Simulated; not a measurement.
**CaS (Oldhamite): the effect of functional**

CaS (Oldhamite):

```
CELL_PARAMETERS angstrom
0.00000 2.82392 2.82392
2.82392 0.00000 2.82392
2.82392 2.82392 0.00000
ATOMIC_POSITIONS crystal
Ca 0.00000 0.00000 0.00000
S 0.50000 0.50000 0.50000
```

The cell isn't the ideal one: volume scaled by 0.98.

Alike in all runs:

```yaml
Program: an electronic-structure code
Task: single point
Potentials_or_basis: built-in PAW
k_mesh: 8 × 8 × 8
Occupations: fermi-dirac, width 0.05 eV
Spin: no spin polarisation
```

Problem. One run gave: gap on the mesh 2.74 eV; pressure 1.6 GPa. Which functional did it use?
A. r2SCAN
B. PBEsol
C. LDA

Solution. A.

```tsv
functional	cutoff	gap on the mesh (eV)	pressure (GPa)
LDA	420 eV (not typed: the program's choice for these potentials)	2.09	-2.8
PBEsol	420 eV (not typed: the program's choice for these potentials)	2.18	-0.5
r2SCAN	500 eV (not typed: the program's choice for these potentials)	2.74	1.6
```

Caveats: the PAW data sets come from PBE, with cores solved anew for the run's functional, which leaves a small shift of forces and pressure.

A k mesh can miss the band edges.

Runs at the PBE level aren't shown here.

Wall times with 2 atoms in the input: LDA single point, 0.6 s; PBEsol single point, 0.81 s; r2SCAN single point, 1.4 s. They ran on 2 threads of Arm Neoverse V2. This isn't a like-for-like benchmark. The hosts were shared, so the times are rough. The program was a development build.
